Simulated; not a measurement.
TaRu, 2 atoms in the cell. The structure is cubic, space group Pm-3m (No. 221). Conventional cell: a = 3.187 Å, b = 3.187 Å, c = 3.187 Å, α = 90.00°, β = 90.00°, γ = 90.00°. Ta (site symmetry m-3m) is surrounded by 8 Ru at 2.76 Å. Ru (site symmetry m-3m) has 8 Ta at 2.76 Å as nearest neighbours. 

| Item | Value |
| --- | --- |
| Program | unnamed code |
| Task | single point |
| Functional | HSE06 |
| Potentials or basis | built-in PAW |
| Cutoff | 420 eV (not typed: the program's choice for these potentials) |
| k mesh | 4 × 4 × 4 |
| Occupations | fermi-dirac, width 0.05 eV |
| Spin | spin-orbit coupling, no magnetisation |

Hardware: 1 × NVIDIA H100 80GB HBM3 with 2 threads of AMD EPYC 7R13 Processor (Zen 3) (shared host).

Problem. Estimate the wall time of this run.

Solution. Run time: 32 s on 1 × NVIDIA H100 80GB HBM3 with 2 threads of AMD EPYC 7R13 Processor (Zen 3) (shared host), peak memory 1.8 GiB. Counts: scf iterations 27, plane waves 619, k points 10, bands 38.
